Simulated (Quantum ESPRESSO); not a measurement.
# MoW under changes of volume

One of the cells (15.831 Å³/atom); the others are scaled copies at fixed shape and fractional positions:

```
W Mo
1.0
     1.57928   -2.23430    0.00000
     1.57928    2.23430    0.00000
     0.00000    0.00000    4.48659
W Mo
1 1
Direct
  0.50000 0.50000 0.50000
  0.00000 0.00000 0.00000
```

The cell comes from a database or a generator and needn't be the stable form of this composition.

| Item | Value |
| --- | --- |
| Program | Quantum ESPRESSO 7.5 |
| Functional | LDA |
| Potentials or basis | GBRV 1.5 LDA |
| Cutoff | 762 eV |
| Density cutoff | 6095 eV |
| k mesh | 10 × 10 × 6 |
| Occupations | fermi-dirac, width 0.05 eV |
| Spin | no spin polarisation |

```csv
volume (Å³/atom),energy over the lowest point (meV/atom),pressure (GPa)
14.881,9.45,8.3
15.198,0.00,1.3
15.515,3.67,-5.0
15.831,19.17,-10.7
16.148,45.32,-15.8
16.465,81.03,-20.3
16.781,?,?
```

What does the run at 16.781 Å³/atom give?

Energy over the lowest point 125.28 meV/atom; pressure -24.4 GPa.

Worked out: A Birch-Murnaghan fit of order 3 (a polynomial in V^(-2/3)) to the other rows has its minimum at 15.26 Å³/atom with B0 = V·E''(V) = 313 GPa and B' = 4.2 at fixed shape and positions, which overstates the stiffness. It gives 125.20 meV/atom at 16.781 Å³/atom, against the run's 125.28, and -dE/dV = -24.4 GPa, against -24.4.

Energies are extrapolated to zero smearing.

Time and hardware: 7 timed runs behind this (LDA single point; inputs of 2 atoms) took 41 to 52 s of wall time each (median 44 s), on 2 MPI ranks of Intel Xeon Platinum 8259CL (Skylake/Cascade Lake). Launch command: `OMP_NUM_THREADS=1 mpirun -n 2 pw.x -nk 2 -in pw.in > pw.out`. The hosts were shared, so the times are rough.
